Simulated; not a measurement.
**MnAu4 (I4/m): equation of state**

An exercise on one series of results from a longer session: the logs are not shown, and one member is left open.

Computed with an electronic-structure code (DFT PBE, scalar-relativistic, plane waves, PAW, unless a step's input says otherwise).

Spin polarisation is switched off on purpose; where the compound carries moments, volume, stiffness and gap are then not the real material's.

**The system as given**

It takes space group I4/m (No. 87, tetragonal). The conventional cell has a = 6.420 Å, b = 6.420 Å, c = 4.031 Å, α = 90.00°, β = 90.00°, γ = 90.00°. Around Mn (site symmetry 4/m) lie 12 Au at 2.84 to 2.86 Å. Au (site symmetry m) is surrounded by 9 Au at 2.80 to 2.97 Å and 3 Mn at 2.84 to 2.86 Å.

Structure file:

```xyz
5
Lattice="-3.2101 3.2101 2.0153 3.2101 -3.2101 2.0153 3.2101 3.2101 -2.0153" Properties=species:S:1:pos:R:3 pbc="T T T"
Mn    0.0000    0.0000    0.0000
Au    1.8871    0.6746    2.0153
Au   -0.6746    1.8871    2.0153
Au    3.8847    1.3230    0.0000
Au    1.3230    2.5355    0.0000
```

An earlier run at PBE left this cell at 16.614 Å³/atom and 0.02 GPa (12×12×12 mesh).

Volume factors to run: 0.980, 1.020, 0.960, 1.040.

Set-up of the first run:

Input file input.yaml:

```yaml
crystal:
  lattice:
    - [-3.1885613073, 3.1885613073, 2.0017726343]
    - [3.1885613073, -3.1885613073, 2.0017726343]
    - [3.1885613073, 3.1885613073, -2.0017726343]
  atoms:
    - { symbol: Mn, position: [0.0, 0.0, 0.0] }
    - { symbol: Au, position: [0.6050687682, 0.7939247916, 0.3989935598] }
    - { symbol: Au, position: [0.7939247916, 0.3949312318, 0.1888560234] }
    - { symbol: Au, position: [0.2060752084, 0.6050687682, 0.8111439766] }
    - { symbol: Au, position: [0.3949312318, 0.2060752084, 0.6010064402] }
basis:
  ecutwfc: 420
  ecutrho_ratio: 4
kpoints:
  mp_grid: { grid: [12, 12, 12] }
hamiltonian:
  xc: pbe
scf:
  occupations: { method: gaussian, width: 0.05 }
output:
  forces: true
  stress: true
  eigenvalues: true
relax:
  f_tol: 0.01
  max_steps: 40
  cell: { stress_tol: 0.1, fix: [volume] }
```

Launch:

```sh
$ dft run input.yaml --threads 1 --pin off --max-ram 2560MiB --backend cpu --events-out ev --progress --plain --runs-dir out
```

Steps of the session up to this table: Volume × 0.980; Volume × 1.020; At 0.960 of the relaxed volume; At 1.040 of the relaxed volume.

One table of the session follows, with a row left open; its other results are not shown here.

It belongs to the step «The fit». 

```
volume (Å³/atom)  energy (meV/atom)  pressure (GPa)
          15.949              14.16            7.17
          16.281               3.38            3.35
          16.614               0.00            0.02
          16.946                  ?               ?
          17.278              11.85           -5.45
```

Q: Estimate the row for volume (Å³/atom) = 16.946 from the others.

Worked estimate for «energy (meV/atom)». A straight line through the neighbours (16.614, 0.00) and (17.278, 11.85) gives 0.00 + (11.85 − 0.00) × (16.946 − 16.614) / (17.278 − 16.614) = 5.93; a parabola fitted to 3 rows on both sides gives 2.83.

**Answer.** energy (meV/atom): 3.10; pressure (GPa): -2.90. In «energy (meV/atom)» the line misses by +2.83 and the parabola by -0.27.

Cost: 5 of the runs behind this (inputs of 5 atoms) took 3.6 to 6 min of wall time each (median 3.8 min), on one thread of Arm Neoverse V1. The hosts were shared with other jobs. The program was a development build.
